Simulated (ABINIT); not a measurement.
Crystal: GdP.

```xyz
2
Lattice="0.0000 2.8699 2.8699 2.8699 0.0000 2.8699 2.8699 2.8699 0.0000" Properties=species:S:1:pos:R:3 pbc="T T T"
Gd    0.0000    0.0000    0.0000
P     2.8699    2.8699    2.8699
```

The cell comes from a database or a generator and needn't be the stable form of this composition.

| Quantity | Value |
| --- | --- |
| Program | ABINIT 10.8.3 (patched build) |
| Task | relaxation of cell and atoms |
| Functional | LDA |
| Potentials or basis | JTH PAW LDA v2.0 |
| Cutoff | 544 eV |
| k mesh | 6 × 6 × 6 |
| Occupations | fermi-dirac, width 0.05 eV |
| Spin | collinear spin, ferromagnetic start |
| Starting moments | [7.0, 0.0] μB |

At the start: pressure -7.1 GPa; volume 23.64 Å³/atom.

Where does the relaxation end?

Over 6 steps the energy falls by 221.8 meV/atom and the volume is 21.42 Å³/atom (-9.4 %); space group Fm-3m (No. 225, to 0.05 Å); moment 0.47 μB per cell.

Step by step:
```csv
step,energy change (eV),largest force (eV/Å),pressure (GPa),volume (Å³)
1,0.0000,0.0000,-7.12,47.28
2,-0.7008,0.0000,-4.76,46.25
3,-0.4310,0.0000,-2.57,44.36
4,-0.4425,0.0000,0.83,42.39
5,-0.4437,0.0000,-0.03,42.85
6,-0.4437,0.0000,0.00,42.84
```

Final structure:
```xyz
2
Lattice="0.0000 2.7771 2.7771 2.7771 0.0000 2.7771 2.7771 2.7771 0.0000" Properties=species:S:1:pos:R:3 pbc="T T T"
Gd    0.0000    0.0000    0.0000
P     2.7771    2.7771    2.7771
```

Caveat: the electronic state changed during the relaxation; the moment fell far below its start of 7 μB, so a state of higher moment may lie lower in energy; a cell with one magnetic atom can't hold antiferromagnetic order, which such compounds often take; without U or exact exchange the f levels are misplaced, which can close gaps and shift moments and volumes.

The LDA cell relaxation behind this (2 atoms in its input) took 4.3 min on 4 MPI ranks of Intel Xeon Platinum 8259CL (Skylake/Cascade Lake). Launch command: `mpirun --bind-to none -np 4 abinit run.abi > log 2>&1`. The host was shared with other jobs, which can slow a run.
